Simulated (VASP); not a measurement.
TmN under changes of volume

One of the cells (14.180 Å³/atom); the others are scaled copies at fixed shape and fractional positions:

```
Tm N
1.0
     0.00000    2.42042    2.42042
     2.42042    0.00000    2.42042
     2.42042    2.42042    0.00000
Tm N
1 1
Direct
  0.00000 0.00000 0.00000
  0.50000 0.50000 0.50000
```

| Quantity | Value |
| --- | --- |
| Program | VASP 6.6.1 |
| Functional | PBE |
| Potentials or basis | VASP PAW PBE potentials, release 64 (Tm, N) |
| Cutoff | 520 eV |
| k mesh | 10 × 10 × 10 |
| Occupations | fermi-dirac, width 0.05 eV |
| Spin | collinear spin, ferromagnetic start |
| Starting moments | [2.0, 0.0] μB |

| volume (Å³/atom) | energy over the lowest point (meV/atom) | pressure (GPa) | moment (μB per cell) |
| --- | --- | --- | --- |
| 13.068 | ? | ? | ? |
| 13.346 | 16.83 | 8.3 | 1.89 |
| 13.624 | 5.67 | 4.7 | 1.89 |
| 14.180 | 0.00 | -1.3 | 1.90 |
| 14.458 | 4.43 | -3.7 | 1.90 |
| 14.736 | 13.05 | -6.2 | 1.90 |

What does the run at 13.068 Å³/atom give?

Energy over the lowest point 34.32 meV/atom; pressure 12.1 GPa; moment 1.88 μB per cell.

Worked out: A Birch-Murnaghan fit of order 3 (a polynomial in V^(-2/3)) to the other rows has its minimum at 14.05 Å³/atom with B0 = V·E''(V) = 142 GPa and B' = 4.2. It gives 34.37 meV/atom at 13.068 Å³/atom, against the run's 34.32, and -dE/dV = 12.1 GPa, against 12.1. A straight line through the other rows of the moment, of slope 0.00878 μB per Å³/atom, extrapolates to 1.89 μB, against the run's 1.88.

Energies are extrapolated to zero smearing.

Caveats: the magnetic or orbital state may not be the lowest; without U or exact exchange the f levels are misplaced, which can close gaps and shift moments and volumes.

Cost: 6 timed runs behind this (PBE equation of state; inputs of 2 atoms) needed 2.2 to 3.2 min of wall time each (median 2.7 min), on one MPI rank of Intel Xeon 6975P-C (Granite Rapids). Launch command: `mpirun -np 1 vasp_std > vasp.out`. The hosts were shared with other jobs.
